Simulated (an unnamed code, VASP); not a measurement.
**Al3Ni5 in VASP and in the unnamed code**

Contents of INCAR:

```
SYSTEM = Al3Ni5
PREC = Accurate ; ENCUT = 600
EDIFF = 1E-7 ; ISMEAR = 0
SIGMA = 0.1 ; LREAL = .FALSE.
LASPH = .TRUE. ; NELM = 100
ALGO = Fast ; ISIF = 3
LWAVE = .FALSE. ; LCHARG = .FALSE.
GGA = PE ; IBRION = 2
NSW = 60 ; EDIFFG = -0.04
```

File KPOINTS:

```
Automatic mesh
0
G
  4 4 6
  0 0 0
```

POSCAR

```
Al3Ni5
1.0
    3.2778490000     -3.7004720000      0.0000000000
    3.2778490000      3.7004720000      0.0000000000
    0.0000000000      0.0000000000      3.7252730000
Al Ni
3 5
Direct
    0.5000000000      0.5000000000      0.0000000000
    0.7787370000      0.2212630000      0.5000000000
    0.2212630000      0.7787370000      0.5000000000
    0.0000000000      0.0000000000      0.0000000000
    0.0000000000      0.5000000000      0.0000000000
    0.5000000000      0.0000000000      0.0000000000
    0.2758920000      0.2758920000      0.5000000000
    0.7241080000      0.7241080000      0.5000000000
```

Input for the unnamed code:

```yaml
crystal:
  lattice:
    - [3.277849, -3.700472, 0.0]
    - [3.277849, 3.700472, 0.0]
    - [0.0, 0.0, 3.725273]
  atoms:
    - { symbol: Al, position: [0.5, 0.5, 0.0] }
    - { symbol: Al, position: [0.778737, 0.221263, 0.5] }
    - { symbol: Al, position: [0.221263, 0.778737, 0.5] }
    - { symbol: Ni, position: [0.0, 0.0, 0.0] }
    - { symbol: Ni, position: [0.0, 0.5, 0.0] }
    - { symbol: Ni, position: [0.5, 0.0, 0.0] }
    - { symbol: Ni, position: [0.275892, 0.275892, 0.5] }
    - { symbol: Ni, position: [0.724108, 0.724108, 0.5] }
basis:
  ecutwfc: 420
kpoints:
  mp_grid: { grid: [4, 4, 6] }
hamiltonian:
  xc: pbe
scf:
  occupations: { method: gaussian, width: 0.1 }
output:
  forces: true
  stress: true
  eigenvalues: true
relax:
  adjacent_minimum: "off"
  f_tol: 0.04
  max_steps: 40
  cell: { stress_tol: 0.4 }
```

The cell comes from a database or a generator and needn't be the stable form of this composition.

Alike in both runs: task relaxation of cell and atoms; functional PBE; k mesh 4 × 4 × 6; occupations gaussian, width 0.1 eV; no spin polarisation.

|  | VASP | unnamed code |
| --- | --- | --- |
| version | VASP 6.6.1 | unnamed code |
| potentials or method | VASP PAW PBE potentials, release 64 (Al, Ni) | scalar-relativistic, plane waves, PAW |
| plane-wave cutoff (eV) | 600 | 420 |
| valence electrons in the cell | 59 | 99 |

The unnamed code gave:

| Property | Result |
| --- | --- |
| gap on the k mesh at the Fermi level, each at its own relaxed structure (eV) | none |
| relaxed volume (Å³/atom) | 11.73 |
| relaxed cell length with the largest relative difference (Å) | 3.753 |
| energy change over the relaxation (meV/atom) | -9 |

**Question.** Estimate VASP's values.

**Answer.** gap on the k mesh at the Fermi level, each at its own relaxed structure (eV): none; relaxed volume (Å³/atom): 11.73; relaxed cell length with the largest relative difference (Å): 3.769; energy change over the relaxation (meV/atom): -9.

A gap of «none» marks a metal or a gap that the smearing closes. The two sets of potentials don't hold the same shells in valence.

Spin polarisation is off, so any magnetic state and its effect on volume and gap are missing.
